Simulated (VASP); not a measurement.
A run of VASP 6.6.1 is set up as follows.

File INCAR:

```
SYSTEM = LiTaO3
PREC     = Accurate       ! precision mode
ENCUT    = 600            ! plane-wave cutoff, eV
EDIFF    = 1E-7           ! SCF threshold, eV
ISMEAR   = 0              ! smearing method
SIGMA    = 0.02           ! smearing width, eV
LREAL    = .False.        ! projectors in reciprocal space
LASPH    = .True.         ! aspherical terms in the spheres
NELM     = 80             ! most SCF steps
ALGO     = Fast           ! electronic algorithm
ISIF     = 3              ! what is computed and relaxed
LWAVE    = .False.        ! write WAVECAR
LCHARG   = .False.        ! write CHGCAR
IBRION   = 2              ! ionic algorithm
NSW      = 90             ! ionic steps
EDIFFG   = -0.005         ! ionic threshold
```

Contents of KPOINTS:

```
Automatic mesh
0
Gamma
  6 6 6
  0 0 0
```

File POSCAR:

```
LiTaO3
1.0
    2.5770000000      1.4878316400      4.5943333300
   -2.5770000000      1.4878316400      4.5943333300
    0.0000000000     -2.9756632900      4.5943333300
Li Ta O
2 2 6
Direct
    0.7192000000      0.7192000000      0.7192000000
    0.2192000000      0.2192000000      0.2192000000
    0.9991000000      0.9991000000      0.9991000000
    0.4991000000      0.4991000000      0.4991000000
    0.2735700000      0.6363000000      0.8807300000
    0.6363000000      0.8807300000      0.2735700000
    0.8807300000      0.2735700000      0.6363000000
    0.3807300000      0.1363000000      0.7735700000
    0.7735700000      0.3807300000      0.1363000000
    0.1363000000      0.7735700000      0.3807300000
```

Potentials or basis: VASP PAW LDA potentials, release 64 (Li_sv, Ta_pv, O).

Command:

```console
$ cat potpaw_LDA.64/Li_sv/POTCAR potpaw_LDA.64/Ta_pv/POTCAR potpaw_LDA.64/O/POTCAR > POTCAR
$ mpirun -np 1 vasp_std > vasp.out
```

Problem. Predict the relaxed cell.

Solution. a = 5.419 Å, b = 5.419 Å, c = 5.419 Å, α = 55.85°, β = 55.85°, γ = 55.85°.

Problem. Predict the relaxed volume.

Solution. 10.17 Å³/atom.

Problem. What does it give for the band gap on the k mesh?

Solution. 3.74 eV, indirect (least direct gap 3.77 eV).

Final structure:
```
Li Ta O
1.0
     2.53777    1.46518    4.55776
    -2.53777    1.46518    4.55776
     0.00000   -2.93037    4.55776
Li Ta O
2 2 6
Direct
  0.71652 0.71652 0.71652
  0.21652 0.21652 0.21652
  0.00096 0.00096 0.00096
  0.50096 0.50096 0.50096
  0.27565 0.62824 0.88754
  0.62824 0.88754 0.27565
  0.88754 0.27565 0.62824
  0.38754 0.12824 0.77565
  0.77565 0.38754 0.12824
  0.12824 0.77565 0.38754
```

Caveat: the cutoff is under 1.25 times the usual one of these potentials, so pressure, stress and relaxed cells hold a basis-set (Pulay) error; spin-orbit coupling is left out, which moves the levels of the heavy elements. LDA usually gives volumes a few per cent too small.

Time and hardware: the LDA cell relaxation behind this (10 atoms in its input) needed 59 min of wall time on one MPI rank of Intel Xeon 6975P-C (Granite Rapids). The host was shared with other jobs.
